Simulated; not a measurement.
Theory: DFT PBE, scalar-relativistic, plane waves, PAW.

Structure of ZnCdSe₂:

```xyz
4
Lattice="2.1040 1.2148 6.9285 -2.1040 1.2148 6.9285 0.0000 -2.4295 6.9285" Properties=species:S:1:pos:R:3 pbc="T T T"
Zn    0.0000    0.0000   10.3856
Cd    0.0000    0.0000    0.0328
Se    0.0000    0.0000    2.7039
Se    0.0000    0.0000   12.8596
```

Cutoff 420 eV; k points 9×9×9 on the computed 4-atom cell (Γ-centred); Gaussian smearing, width 0.02 eV; no spin polarisation.

Levels along Γ–T–H2 | H0–L–Γ–S0 | S2–F–Γ, in eV from a zero inside the gap, sorted by energy at each point. Points in fractions of the primitive reciprocal vectors: Γ (0.000 0.000 0.000), T (-0.500 -0.500 -0.500), H2 (-0.500 -0.187 -0.813), H0 (-0.187 0.187 -0.500), L (0.000 0.000 -0.500), S0 (0.000 0.344 -0.344), S2 (-0.344 0.000 -0.656), F (-0.500 0.000 -0.500).
```tsv
point	k (1/Å, with 2π)	band 29	band 30	band 31	band 32	band 33	band 34	band 35
Γ	0.000	-1.19	-0.47	-0.31	-0.31	0.31	2.11	5.40
-	0.065	-1.19	-0.66	-0.32	-0.32	0.48	2.11	5.37
-	0.130	-1.17	-1.04	-0.34	-0.34	0.79	2.14	5.29
-	0.194	-1.14	-1.14	-0.39	-0.39	1.10	2.18	5.19
-	0.259	-1.10	-1.10	-0.44	-0.44	1.35	2.24	5.10
-	0.324	-1.06	-1.06	-0.49	-0.49	1.53	2.32	5.04
-	0.389	-1.02	-1.02	-0.53	-0.53	1.62	2.39	5.01
T	0.453	-1.01	-1.01	-0.55	-0.55	1.66	2.41	5.01
-	0.587	-1.28	-1.13	-0.73	-0.58	1.97	2.63	4.84
-	0.720	-1.73	-1.47	-1.02	-0.74	2.59	3.02	4.58
-	0.854	-2.03	-1.81	-1.30	-1.01	3.16	3.18	4.55
-	0.987	-2.16	-2.01	-1.53	-1.36	3.09	3.52	4.26
-	1.121	-2.41	-2.13	-1.70	-1.61	3.04	3.50	4.40
-	1.254	-2.73	-2.39	-1.79	-1.67	3.13	3.46	4.70
H2	1.388	-2.97	-2.66	-1.84	-1.71	3.41	3.61	4.95
H0	1.388	-2.97	-2.66	-1.84	-1.71	3.41	3.61	4.95
-	1.468	-3.04	-2.76	-1.89	-1.73	3.62	3.81	5.00
-	1.547	-3.02	-2.77	-1.94	-1.74	3.82	4.04	4.97
-	1.627	-2.93	-2.70	-1.99	-1.73	3.98	4.13	4.87
-	1.707	-2.78	-2.59	-2.02	-1.68	3.84	4.05	4.82
-	1.787	-2.63	-2.49	-2.00	-1.59	3.42	3.94	4.66
-	1.867	-2.54	-2.44	-1.97	-1.49	3.10	3.75	4.60
L	1.947	-2.52	-2.42	-1.95	-1.45	2.98	3.67	4.59
-	2.072	-2.83	-2.04	-1.92	-1.40	2.98	3.63	4.53
-	2.197	-3.01	-1.83	-1.61	-1.26	2.91	3.56	4.49
-	2.322	-2.79	-1.69	-1.21	-1.04	2.64	3.50	4.55
-	2.447	-2.21	-1.52	-0.87	-0.79	2.15	3.34	4.72
-	2.572	-1.51	-1.36	-0.62	-0.55	1.52	2.89	4.96
-	2.697	-1.24	-0.81	-0.49	-0.37	0.82	2.35	5.26
Γ	2.822	-1.19	-0.47	-0.31	-0.31	0.31	2.11	5.40
-	2.968	-1.27	-0.94	-0.50	-0.38	0.93	2.44	5.25
-	3.115	-1.78	-1.49	-0.78	-0.48	1.70	3.13	5.03
-	3.261	-2.49	-1.85	-1.26	-0.63	2.37	3.81	4.99
-	3.408	-2.83	-2.28	-1.82	-0.84	2.94	4.33	5.00
-	3.555	-2.71	-2.69	-2.33	-1.12	3.36	4.61	4.87
-	3.701	-2.96	-2.70	-2.31	-1.42	3.49	4.42	4.87
S0	3.848	-3.07	-2.62	-1.90	-1.71	3.35	3.93	4.86
S2	3.848	-3.07	-2.62	-1.90	-1.71	3.35	3.93	4.86
-	3.914	-3.04	-2.44	-1.86	-1.68	3.24	3.64	4.80
-	3.981	-2.94	-2.20	-1.95	-1.53	3.11	3.33	4.54
-	4.048	-2.79	-2.08	-1.87	-1.39	2.89	3.10	4.14
-	4.115	-2.61	-2.15	-1.58	-1.29	2.56	2.99	3.74
-	4.181	-2.44	-2.20	-1.31	-1.21	2.25	2.89	3.43
-	4.248	-2.31	-2.23	-1.18	-1.10	2.02	2.81	3.25
F	4.315	-2.27	-2.24	-1.16	-1.03	1.94	2.77	3.19
-	4.445	-2.33	-2.22	-1.13	-1.00	1.95	2.93	3.31
-	4.576	-2.49	-2.09	-1.03	-0.91	1.98	3.17	3.80
-	4.706	-2.49	-1.89	-0.89	-0.77	1.99	3.33	4.52
-	4.837	-2.18	-1.66	-0.72	-0.61	1.85	3.28	5.06
-	4.967	-1.59	-1.43	-0.57	-0.46	1.45	2.88	5.18
-	5.098	-1.26	-0.87	-0.47	-0.35	0.83	2.35	5.31
Γ	5.228	-1.19	-0.47	-0.31	-0.31	0.31	2.11	5.40
```

Cost: 1 run of about 1.5 core-minutes, on Intel Xeon 6975P-C (Granite Rapids) (shared hosts).